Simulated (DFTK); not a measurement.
## Lu in DFTK: convergence with smearing width

The system is Lu.

```
Lu
1.0
     3.50310    0.00000    0.00000
    -1.75155    3.03377    0.00000
     0.00000    0.00000    5.55090
Lu
2
Direct
  0.66667 0.33333 0.75000
  0.33333 0.66667 0.25000
```

| Item | Value |
| --- | --- |
| Program | DFTK 0.8.2 |
| Task | convergence study |
| Functional | PBEsol |
| Potentials or basis | PseudoDojo 0.4 nc-sr-04-3plus (PBE, 4f in the core) |
| Cutoff | 626 eV |
| k mesh | 4 × 4 × 2 |
| Occupations | fermi-dirac, width 0.5 eV |
| Spin | no spin polarisation |

These are the settings of the first run; the series varies smearing width, with any setting tied to it.

Hardware: 1 thread of Intel(R) Xeon(R) Platinum 8259CL CPU @ 2.50GHz (Skylake/Cascade Lake) (shared host).

```tsv
smearing width	energy less the tightest run, at zero smearing (meV/atom)	SCF cycles
0.5 eV	-57.21	9
0.3 eV	-25.43	9
0.2 eV	-16.98	9
0.1 eV	-13.14	10
0.05 eV	-6.87	10
0.025 eV	-2.36	10
0.01 eV	0.00	11
```

Not settled before the last step: the energy (to 1 meV/atom). Narrower smearing needs a denser k mesh, so at a fixed mesh the narrowest width isn't the most accurate. The tightest run that finished is the yardstick and may itself not be fully converged.

Caveat, for the tightest run too: the k mesh is coarse (spacing up to 0.57 Å⁻¹), so the values aren't converged; f electrons are frozen in the core. The run has no spin-orbit coupling, so splittings on Lu are missing.

Cost: 7 timed runs behind this needed 11 to 14 s of wall time each (median 13 s), on one thread of Intel Xeon Platinum 8259CL (Skylake/Cascade Lake). Launch command: `julia --threads=1 run.jl`. The machines were shared, so the times are rough.
